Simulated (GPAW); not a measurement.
The system is C.

```
C
1.0
     2.52210    0.00000    0.00000
    -1.26105    2.18420    0.00000
     0.00000    0.00000    8.23710
C
8
Direct
  0.66667 0.33333 0.84375
  0.33333 0.66667 0.34375
  0.66667 0.33333 0.65625
  0.33333 0.66667 0.15625
  0.00000 0.00000 0.90625
  0.00000 0.00000 0.40625
  0.00000 0.00000 0.59375
  0.00000 0.00000 0.09375
```

This is a hexagonal form of diamond, not graphite.

| Quantity | Value |
| --- | --- |
| Program | GPAW 26.7.0 |
| Task | relaxation of cell and atoms |
| Functional | PW91 |
| Potentials or basis | PAW data sets generated in the run's folder for this functional |
| Cutoff | 800 eV |
| Basis | pw |
| k mesh | 7 × 7 × 2 |
| Occupations | fermi-dirac, width 0.05 eV |
| Spin | no spin polarisation |

At the start: pressure 1.4 GPa; volume 5.67 Å³/atom.

Task: Where does the relaxation end?

Result: Over 7 steps the energy falls by 2.6 meV/atom and the volume is 5.69 Å³/atom (+0.3 %); space group P6_3/mmc (No. 194, to 0.05 Å).

The path:
```
step  energy change (eV)  largest force (eV/Å)  pressure (GPa)  volume (Å³)
   1              0.0000                0.3288            1.40        45.38
   2             -0.0095                0.0927            1.25        45.39
   3             -0.0126                0.0382            1.08        45.41
   4             -0.0147                0.0902            0.84        45.43
   5             -0.0190                0.1193            0.27        45.49
   6             -0.0205                0.0646           -0.07        45.52
   7             -0.0208                0.0136           -0.14        45.53
```

Final structure:
```
CELL_PARAMETERS angstrom
2.51661 0.00000 0.00000
-1.25830 2.17945 0.00000
0.00000 0.00000 8.30057
ATOMIC_POSITIONS crystal
C 0.66667 0.33333 0.84452
C 0.33333 0.66667 0.34452
C 0.66667 0.33333 0.65548
C 0.33333 0.66667 0.15548
C 0.00000 0.00000 0.90706
C 0.00000 0.00000 0.40706
C 0.00000 0.00000 0.59294
C 0.00000 0.00000 0.09294
```

Caveat: the k mesh is coarse; the real-space grid changes only in steps as the cell moves.

Timing: the PW91 cell relaxation behind this (8 atoms in its input) took 2.1 min of wall time on one thread of Intel Xeon Platinum 8581C (Emerald Rapids). The host was shared, so the time is rough.
